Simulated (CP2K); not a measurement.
TaC, 2 atoms in the cell. It takes space group Fm-3m (No. 225, cubic). Conventional cell: a = 4.446 Å, b = 4.446 Å, c = 4.446 Å, α = 90.00°, β = 90.00°, γ = 90.00°. Ta (site symmetry m-3m) has 6 C at 2.22 Å as nearest neighbours. Around C (site symmetry m-3m) lie 6 Ta at 2.22 Å. 

- Program: CP2K 2026.2
- Task: band structure
- Functional: PBEsol
- Potentials or basis: POTENTIAL_UZH Ta GTH-PBE-q13, C GTH-PBE-q4; TZVP-MOLOPT-PBE-GTH basis
- Density cutoff: 6123 eV
- k mesh: 10 × 10 × 10
- Occupations: fermi-dirac, width 0.0259 eV
- Spin: no spin polarisation
- SCF solver: diagonalisation with k points
- Quickstep method: GPW
- EPS_DEFAULT: 1.0E-10
- EPS_SCF: 1.0E-6
- MAX_SCF: 100
- SCF_GUESS: ATOMIC
- k points reduced by the point group: yes
- Mesh centred on Gamma: yes
- CHOLESKY: OFF
- EPS_EIGVAL: 1.0E-7
- MIXING METHOD: BROYDEN_MIXING
- MIXING ALPHA: 0.4
- NBUFFER: 8
- NGRIDS: 4
- Basis sets: Ta TZVP-MOLOPT-PBE-GTH-q13, C TZVP-MOLOPT-PBE-GTH-q4
- Potentials: Ta GTH-PBE-q13 of POTENTIAL_UZH, C GTH-PBE-q4 of POTENTIAL_UZH
- ADDED_MOS: [13]
- Points a segment of the path (NPOINTS): 6
- Bands added on the path: 4
- REL_CUTOFF (Ry): 60 Ry
- MIXING BETA (1/bohr): 1.5 1/bohr
- CUTOFF of the grids: 450 Ry

Potentials or basis: POTENTIAL_UZH Ta GTH-PBE-q13, C GTH-PBE-q4; TZVP-MOLOPT-PBE-GTH basis.

Run with:

```bash
$ OMP_NUM_THREADS=1 cp2k.psmp -i tac_bands.inp -o tac_bands.out
```

Hardware: 1 thread of Arm Neoverse V1, with other jobs on the host.

Problem. How long does it take, and how much memory?

Solution. Run time: 110 s on 1 thread of Arm Neoverse V1, on a shared host, peak memory 0.35 GiB. Counts: scf iterations 12, k points 47, basis 52, bands 22, force evaluations 1.
